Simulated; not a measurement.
TiP:

```
Ti P
1.0
     4.23391    0.00000    0.00000
    -2.11696    3.66667    0.00000
     0.00000    0.00000    4.87092
Ti P
2 2
Cartesian
  0.0000 2.4444 1.2177
  2.1170 1.2222 3.6532
  2.1170 1.2222 1.2177
  0.0000 2.4444 3.6532
```

The cell comes from a database or a generator and needn't be the stable form of this composition.

- Program: an electronic-structure code
- Task: relaxation of cell and atoms
- Functional: r2SCAN
- Potentials or basis: built-in PAW
- Cutoff: 500 eV (not typed: the program's choice for these potentials)
- k mesh: 7 × 7 × 6
- Occupations: fermi-dirac, width 0.05 eV
- Spin: no spin polarisation
- Hubbard terms: Ti d U = 3 eV

At the start: volume 18.90 Å³/atom.

Problem. Where does the relaxation end?

Solution. It ends after 4 steps and the volume is 19.30 Å³/atom (+2.1 %); space group P6_3/mmc (No. 194, to 0.05 Å).

Step by step:
```
step  energy change (eV)  largest force (eV/Å)  volume (Å³)
   1              0.0000                0.0000        75.62
   2             -0.0104                0.0000        77.06
   3             -0.0105                0.0000        77.21
   4             -0.0110                0.0000        77.21
```

Final structure:
```
Ti P
1.0
     4.26432    0.00000    0.00000
    -2.13216    3.69301    0.00000
     0.00000    0.00000    4.90268
Ti P
2 2
Direct
  0.33333 0.66667 0.25000
  0.66667 0.33333 0.75000
  0.66667 0.33333 0.25000
  0.33333 0.66667 0.75000
```

Caveat: the plane-wave basis is chosen anew once the cell has moved, so the energies of steps on either side of that aren't comparable; U without spin polarisation on a metal has little footing; the PAW data sets come from PBE, with cores solved anew for the run's functional, which leaves a small shift of forces and pressure; the U is typed as a test and isn't derived for this compound.

Time and hardware: the r2SCAN+U cell relaxation behind this (4 atoms in its input) needed 20 s of wall time on 2 threads of Arm Neoverse V2, with a peak memory of 0.6 GiB. Launch command: `dft run input.yaml --threads 2 --pin off --max-ram 5632MiB --backend cpu --events-out ev --progress --plain --runs-dir out`. The host was shared, so the time is rough. The program was a development build.
